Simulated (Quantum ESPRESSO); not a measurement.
Crystal: CSO.

```
CELL_PARAMETERS angstrom
2.60072 -3.62786 0.00000
2.60072 3.62786 0.00000
-0.93099 0.00000 4.14162
ATOMIC_POSITIONS crystal
S 0.31168 0.31168 0.99850
O 0.78374 0.78374 0.43643
C 0.58039 0.58039 0.24835
```

The cell comes from a database or a generator and needn't be the stable form of this composition.

Base run:

```yaml
Program: Quantum ESPRESSO 7.5
Functional: PBEsol
Potentials_or_basis: GBRV 1.5 PBEsol
Cutoff: 612 eV
Density_cutoff: 4898 eV
k_mesh: 7 × 7 × 7
Occupations: fermi-dirac, width 0.05 eV
Spin: no spin polarisation
```

Its results: band gap on the k mesh 4.91 eV, indirect (least direct gap 4.98 eV); pressure -0.5 GPa; largest force 0.669 eV/Å.

Task: The run is repeated on the same cell with these changes: functional from PBEsol to LDA; potentials or basis from GBRV 1.5 PBEsol to GBRV 1.5 LDA. What comes out?

Result: Band gap on the k mesh 4.79 eV, indirect (least direct gap 4.86 eV); pressure -2.1 GPa; largest force 1.149 eV/Å.

Caveats: an odd mesh through Γ misses points on the zone boundary, where band edges often lie (some runs); forces of over 1 eV/Å show positions far from the minimum, so gaps and moduli don't describe the material at rest (some runs).

Wall-clock times with 3 atoms in the input: PBEsol single point, 31 s; LDA band structure, 41 s. They ran on 2 MPI ranks of Intel Xeon 6975P-C (Granite Rapids). The times give a sense of scale, and aren't a controlled comparison. The hosts were shared with other jobs.
